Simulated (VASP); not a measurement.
Wanted: the native input for a VASP 6.6.1 run.

```yaml
Task: electron localisation function
Functional: PW91
Potentials_or_basis: VASP PAW PBE potentials, release 64 (Nb_sv, C_h)
Cutoff: 900 eV
k_mesh: 6 × 6 × 6
Occupations: tetrahedron
Spin: no spin polarisation
Monkhorst-Pack_mesh: yes
Further_INCAR_settings: ALGO = Normal; EDIFF = 1e-07; AMIX = 0.2; BMIX = 0.0001
```

The structure of NbC (Niobocarbide) lies in NbC.cif:

```cif
data_NbC
_cell_length_a 4.46910000
_cell_length_b 4.46910000
_cell_length_c 4.46910000
_cell_angle_alpha 90.00000000
_cell_angle_beta 90.00000000
_cell_angle_gamma 90.00000000
_space_group_name_H-M_alt 'Fm-3m'
_space_group_name_Hall '-F 4 2 3'
_space_group_IT_number 225
loop_
_space_group_symop_operation_xyz
'x,y,z'
'-x,-y,-z'
'-y,x,z'
'y,-x,-z'
'-x,-y,z'
'x,y,-z'
'y,-x,z'
'-y,x,-z'
'x,-y,-z'
'-x,y,z'
'-y,-x,-z'
'y,x,z'
'-x,y,-z'
'x,-y,z'
'y,x,-z'
'-y,-x,z'
'z,x,y'
'-z,-x,-y'
'z,-y,x'
'-z,y,-x'
'z,-x,-y'
'-z,x,y'
'z,y,-x'
'-z,-y,x'
'-z,x,-y'
'z,-x,y'
'-z,-y,-x'
'z,y,x'
'-z,-x,y'
'z,x,-y'
'-z,y,x'
'z,-y,-x'
'y,z,x'
'-y,-z,-x'
'x,z,-y'
'-x,-z,y'
'-y,z,-x'
'y,-z,x'
'-x,z,y'
'x,-z,-y'
'-y,-z,x'
'y,z,-x'
'-x,-z,-y'
'x,z,y'
'y,-z,-x'
'-y,z,x'
'x,-z,y'
'-x,z,-y'
'x,y+1/2,z+1/2'
'-x,-y+1/2,-z+1/2'
'-y,x+1/2,z+1/2'
'y,-x+1/2,-z+1/2'
'-x,-y+1/2,z+1/2'
'x,y+1/2,-z+1/2'
'y,-x+1/2,z+1/2'
'-y,x+1/2,-z+1/2'
'x,-y+1/2,-z+1/2'
'-x,y+1/2,z+1/2'
'-y,-x+1/2,-z+1/2'
'y,x+1/2,z+1/2'
'-x,y+1/2,-z+1/2'
'x,-y+1/2,z+1/2'
'y,x+1/2,-z+1/2'
'-y,-x+1/2,z+1/2'
'z,x+1/2,y+1/2'
'-z,-x+1/2,-y+1/2'
'z,-y+1/2,x+1/2'
'-z,y+1/2,-x+1/2'
'z,-x+1/2,-y+1/2'
'-z,x+1/2,y+1/2'
'z,y+1/2,-x+1/2'
'-z,-y+1/2,x+1/2'
'-z,x+1/2,-y+1/2'
'z,-x+1/2,y+1/2'
'-z,-y+1/2,-x+1/2'
'z,y+1/2,x+1/2'
'-z,-x+1/2,y+1/2'
'z,x+1/2,-y+1/2'
'-z,y+1/2,x+1/2'
'z,-y+1/2,-x+1/2'
'y,z+1/2,x+1/2'
'-y,-z+1/2,-x+1/2'
'x,z+1/2,-y+1/2'
'-x,-z+1/2,y+1/2'
'-y,z+1/2,-x+1/2'
'y,-z+1/2,x+1/2'
'-x,z+1/2,y+1/2'
'x,-z+1/2,-y+1/2'
'-y,-z+1/2,x+1/2'
'y,z+1/2,-x+1/2'
'-x,-z+1/2,-y+1/2'
'x,z+1/2,y+1/2'
'y,-z+1/2,-x+1/2'
'-y,z+1/2,x+1/2'
'x,-z+1/2,y+1/2'
'-x,z+1/2,-y+1/2'
'x+1/2,y,z+1/2'
'-x+1/2,-y,-z+1/2'
'-y+1/2,x,z+1/2'
'y+1/2,-x,-z+1/2'
'-x+1/2,-y,z+1/2'
'x+1/2,y,-z+1/2'
'y+1/2,-x,z+1/2'
'-y+1/2,x,-z+1/2'
'x+1/2,-y,-z+1/2'
'-x+1/2,y,z+1/2'
'-y+1/2,-x,-z+1/2'
'y+1/2,x,z+1/2'
'-x+1/2,y,-z+1/2'
'x+1/2,-y,z+1/2'
'y+1/2,x,-z+1/2'
'-y+1/2,-x,z+1/2'
'z+1/2,x,y+1/2'
'-z+1/2,-x,-y+1/2'
'z+1/2,-y,x+1/2'
'-z+1/2,y,-x+1/2'
'z+1/2,-x,-y+1/2'
'-z+1/2,x,y+1/2'
'z+1/2,y,-x+1/2'
'-z+1/2,-y,x+1/2'
'-z+1/2,x,-y+1/2'
'z+1/2,-x,y+1/2'
'-z+1/2,-y,-x+1/2'
'z+1/2,y,x+1/2'
'-z+1/2,-x,y+1/2'
'z+1/2,x,-y+1/2'
'-z+1/2,y,x+1/2'
'z+1/2,-y,-x+1/2'
'y+1/2,z,x+1/2'
'-y+1/2,-z,-x+1/2'
'x+1/2,z,-y+1/2'
'-x+1/2,-z,y+1/2'
'-y+1/2,z,-x+1/2'
'y+1/2,-z,x+1/2'
'-x+1/2,z,y+1/2'
'x+1/2,-z,-y+1/2'
'-y+1/2,-z,x+1/2'
'y+1/2,z,-x+1/2'
'-x+1/2,-z,-y+1/2'
'x+1/2,z,y+1/2'
'y+1/2,-z,-x+1/2'
'-y+1/2,z,x+1/2'
'x+1/2,-z,y+1/2'
'-x+1/2,z,-y+1/2'
'x+1/2,y+1/2,z'
'-x+1/2,-y+1/2,-z'
'-y+1/2,x+1/2,z'
'y+1/2,-x+1/2,-z'
'-x+1/2,-y+1/2,z'
'x+1/2,y+1/2,-z'
'y+1/2,-x+1/2,z'
'-y+1/2,x+1/2,-z'
'x+1/2,-y+1/2,-z'
'-x+1/2,y+1/2,z'
'-y+1/2,-x+1/2,-z'
'y+1/2,x+1/2,z'
'-x+1/2,y+1/2,-z'
'x+1/2,-y+1/2,z'
'y+1/2,x+1/2,-z'
'-y+1/2,-x+1/2,z'
'z+1/2,x+1/2,y'
'-z+1/2,-x+1/2,-y'
'z+1/2,-y+1/2,x'
'-z+1/2,y+1/2,-x'
'z+1/2,-x+1/2,-y'
'-z+1/2,x+1/2,y'
'z+1/2,y+1/2,-x'
'-z+1/2,-y+1/2,x'
'-z+1/2,x+1/2,-y'
'z+1/2,-x+1/2,y'
'-z+1/2,-y+1/2,-x'
'z+1/2,y+1/2,x'
'-z+1/2,-x+1/2,y'
'z+1/2,x+1/2,-y'
'-z+1/2,y+1/2,x'
'z+1/2,-y+1/2,-x'
'y+1/2,z+1/2,x'
'-y+1/2,-z+1/2,-x'
'x+1/2,z+1/2,-y'
'-x+1/2,-z+1/2,y'
'-y+1/2,z+1/2,-x'
'y+1/2,-z+1/2,x'
'-x+1/2,z+1/2,y'
'x+1/2,-z+1/2,-y'
'-y+1/2,-z+1/2,x'
'y+1/2,z+1/2,-x'
'-x+1/2,-z+1/2,-y'
'x+1/2,z+1/2,y'
'y+1/2,-z+1/2,-x'
'-y+1/2,z+1/2,x'
'x+1/2,-z+1/2,y'
'-x+1/2,z+1/2,-y'
loop_
_atom_site_label
_atom_site_type_symbol
_atom_site_symmetry_multiplicity
_atom_site_Wyckoff_symbol
_atom_site_fract_x
_atom_site_fract_y
_atom_site_fract_z
_atom_site_occupancy
Nb1 Nb 4 a 0.0000000000 0.0000000000 0.0000000000 1
C1 C 4 b 0.5000000000 0.0000000000 0.0000000000 1
```

The structure of NbC (Niobocarbide) lies in POSCAR:

```
Nb C 
 1.0000000000000000
     4.4691000000000001    0.0000000000000000    0.0000000000000000
     0.0000000000000000    4.4691000000000001    0.0000000000000000
     0.0000000000000000    0.0000000000000000    4.4691000000000001
 Nb  C  
   4   4
Cartesian
  0.0000000000000000  0.0000000000000000  0.0000000000000000
  0.0000000000000000  2.2345500000000000  2.2345500000000000
  2.2345500000000000  0.0000000000000000  2.2345500000000000
  2.2345500000000000  2.2345500000000000  0.0000000000000000
  2.2345500000000000  0.0000000000000000  0.0000000000000000
  0.0000000000000000  2.2345500000000000  0.0000000000000000
  0.0000000000000000  0.0000000000000000  2.2345500000000000
  2.2345500000000000  2.2345500000000000  2.2345500000000000
```

The input as run:

INCAR

```
SYSTEM = NbC
  PREC = Accurate
  ENCUT = 900
  EDIFF = 1E-7
  ISMEAR = -5
  SIGMA = 0.05
  LREAL = .FALSE.
  LASPH = .TRUE.
  NELM = 100
  ALGO = Normal
  ISIF = 2
  LWAVE = .FALSE.
  LCHARG = .TRUE.
  GGA = 91
  LELF = .TRUE.
  AMIX = 0.2
  BMIX = 1E-4
  AMIX_MAG = 0.8
  BMIX_MAG = 1E-4
```

KPOINTS

```
Automatic mesh
0
Monkhorst
  6 6 6
  0 0 0
```

Potentials or basis: VASP PAW PBE potentials, release 64 (Nb_sv, C_h).

Run with:

```sh
$ ase convert -i cif -o vasp NbC.cif POSCAR
$ cat potpaw_PBE.64/Nb_sv/POTCAR potpaw_PBE.64/C_h/POTCAR > POTCAR
$ mpirun -np 1 vasp_std > vasp.out
```

It gave:

| Item | Value |
| --- | --- |
| Pressure | 3.6 GPa |

Caveat: the cutoff is under 1.25 times the usual one of these potentials, so pressure, stress and relaxed cells hold a basis-set (Pulay) error; the PAW data sets were made with another functional, which shifts forces and pressure a little; tetrahedron occupations give inexact forces and stress in metals.

Wall time 110 s on 1 thread of Intel(R) Xeon(R) Platinum 8259CL CPU @ 2.50GHz (Skylake/Cascade Lake) (shared host), peak memory 0.34 GiB.
